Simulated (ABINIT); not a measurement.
Input of an ABINIT 10.8.3 (patched build) run:

The input run.abi:

```
pp_dirpath "./"
pseudos "Ge.GGA_PBE-JTH.xml, Ti.GGA_PBE-JTH.xml, C.GGA_PBE-JTH.xml"

acell 5.8341389353 5.8341389353 24.4069672387
rprim
     1.0000000000     0.0000000000     0.0000000000
    -0.5000000000     0.8660254038     0.0000000000
     0.0000000000     0.0000000000     1.0000000000
ntypat 3
znucl 32 22 6
natom 8
typat 1 1 2 2 2 2 3 3
xred
     0.3318440000     0.6788450000     0.7510630000
     0.6889900000     0.3392620000     0.2465330000
     0.6607340000     0.3190320000     0.9100340000
     0.3239250000     0.6613240000     0.0887380000
     0.3400460000     0.6868130000     0.4087200000
     0.6722880000     0.3395630000     0.5920630000
    -0.0012980000     0.0005750000     0.0000730000
    -0.0019630000    -0.0034040000     0.5004020000
chkprim 0
chksymtnons 0
tolsym 1.0e-6

ecut 598.650497 eV
pawecutdg 44.0
pawxcdev 0

kptopt 1
ngkpt 10 10 2
nshiftk 1
shiftk 0.0 0.0 0.0

ixc 11

nband 51
occopt 3
tsmear 0.00183747

nstep 100
tolvrs 1.0e-9

iomode 3
prtwf 0
prteig 0
prtebands 0
enunit 2
prtden 1
prtvha 1
prtvclmb 1
prtpot 1
```

Potentials or basis: JTH PAW PBE v2.0.

Launch:

```bash
$ mpirun --bind-to none -np 4 abinit run.abi > log 2>&1
```

Problem. Estimate the largest force.

Solution. 0.782 eV/Å.

Problem. Predict the pressure.

Solution. 1.0 GPa.

Problem. What does it give for the band gap on the k mesh?

Solution. None (metal or under the smearing width).

Forces in eV/Å, atoms in the order of the input:
```
Ge   0.067 -0.126 -0.041
Ge  -0.204 -0.032  0.400
Ti  -0.111  0.405  0.291
Ti   0.237  0.161 -0.283
Ti   0.137 -0.484  0.531
Ti  -0.100 -0.166 -0.758
C   -0.023 -0.375 -0.132
C   -0.003  0.618 -0.007
```

The PBE single point behind this (8 atoms in its input) needed 6.4 min on 4 MPI ranks of Arm Neoverse V2. The host was shared with other jobs.
